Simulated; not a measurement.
**YHSe: the gap under strain**

YHSe, P-6m2, a = 3.844 Å, c = 3.917 Å. The structure is a Materials Project entry; whether it is the stable form wasn't checked. The program: PBE, PAW, 420 eV, Γ-centred 9×9×8 mesh on 3 atoms, Gaussian smearing 0.02 eV; no spin polarisation. Series: biaxial strain in the a-b plane, c and atoms relaxed; x is the strain in per cent. The gap is sought over the whole zone.

```
x (%) gap y (eV)
 -3.0           ?
 -2.0       1.852
 -1.0       1.690
  0.0       1.540
  1.0       1.400
  2.0       1.270
  3.0       1.149
```

**Question.** Fit y = E0 + c1 x + c2 x² to the other rows, give the deformation potential for this strain, and predict the missing gap.

**Answer.** Least squares on the rows shown. y = 1.5401 − 0.14552 x + 0.0050893 x². The deformation potential is 100 c1 = -14.55 eV per unit strain. At x = -3.0 the fit asked for gives 2.022 eV. The run gave 2.025 eV, so the fit is 0.003 eV too low, a small miss on the scale of the series.

Spin-orbit coupling is left out; it would lift a valence top of Se p states by 0.1 to 0.15 eV. Semilocal functionals give gaps under the measured ones; changes of the gap mostly carry over better.

Time and hardware: 14 of the runs behind this (inputs of 3 atoms) took 6.3 to 25 s of wall time each (median 11 s), on one thread (processor not recorded). For example: PBE single point, 6.3 s; PBE cell relaxation (6 runs), 22 to 25 s each. This isn't a like-for-like benchmark. The program was a development build.
